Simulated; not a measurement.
A calculation with the unnamed code. Plane-wave DFT: natural occupations of the f shells on orthogonalised atomic orbitals at the end of the run, rising, by spin; atoms or cell relaxed as the task says.

```
cell
1.0
    -3.5772   -3.5772    0.0000
     3.5772   -3.5772    0.0000
     0.0000    0.0000    7.4871
B C Gd Ni
4 4 4 4
Direct
  0.7500 0.2500 0.6424
  0.2500 0.7500 0.6424
  0.2500 0.2500 0.3576
  0.7500 0.7500 0.3576
  0.7500 0.7500 0.1573
  0.2500 0.2500 0.1573
  0.2500 0.7500 0.8427
  0.7500 0.2500 0.8427
  0.7500 0.7500 0.8314
  0.2500 0.2500 0.8314
  0.7500 0.2500 0.1686
  0.2500 0.7500 0.1686
  0.0000 0.0000 0.5000
  0.5000 0.5000 0.5000
  0.0000 0.5000 0.5000
  0.5000 0.0000 0.5000
```

Starting moments (μB): Gd number 1 7.51, Gd number 2 7.51, Gd number 3 7.51, Gd number 4 7.51; others 0.

| quantity | value |
| --- | --- |
| cell charge | 0 e |
| spin | collinear |
| scf start | atoms |
| lower state search | off |
| functional | PBEsol |
| wave cutoff | 420 eV |
| k mesh | 4, 4, 4 |
| k shift | 0, 0, 0 mesh steps |
| gaussian smearing | 0.05 eV |
| task | single point |

Question: How are the f shells occupied at the end?

Answer: 

```tsv
shell atom	shell element	shell spin	shell occupation 1 (e)	shell occupation 2 (e)	shell occupation 3 (e)	shell occupation 4 (e)	shell occupation 5 (e)	shell occupation 6 (e)	shell occupation 7 (e)
9	Gd	up	0.99	0.99	1	1	1	1	1
9	Gd	down	0.01	0.01	0.01	0.01	0.02	0.03	0.03
10	Gd	up	0.99	0.99	1	1	1	1	1
10	Gd	down	0.01	0.01	0.01	0.01	0.02	0.03	0.03
11	Gd	up	0.99	0.99	1	1	1	1	1
11	Gd	down	0.01	0.01	0.01	0.01	0.02	0.03	0.03
12	Gd	up	0.99	0.99	1	1	1	1	1
12	Gd	down	0.01	0.01	0.01	0.01	0.02	0.03	0.03
```

Caveats: Gd without a U keeps its half-filled shell, but its 4f levels lie too near the Fermi level; occupations loosely converged; open f or d shells may hold a state above the lowest.

The PBEsol single point behind this (16 atoms in its input) took 20 s of wall time on 8 threads of Arm Neoverse V1, with a peak memory of 1.6 GiB. Launch command: `dft run input.yaml --threads 8 --pin off --max-ram 14336MiB --backend cpu --events-out ev --progress --plain --runs-dir out`. The host was shared with other jobs. The program was a development build.
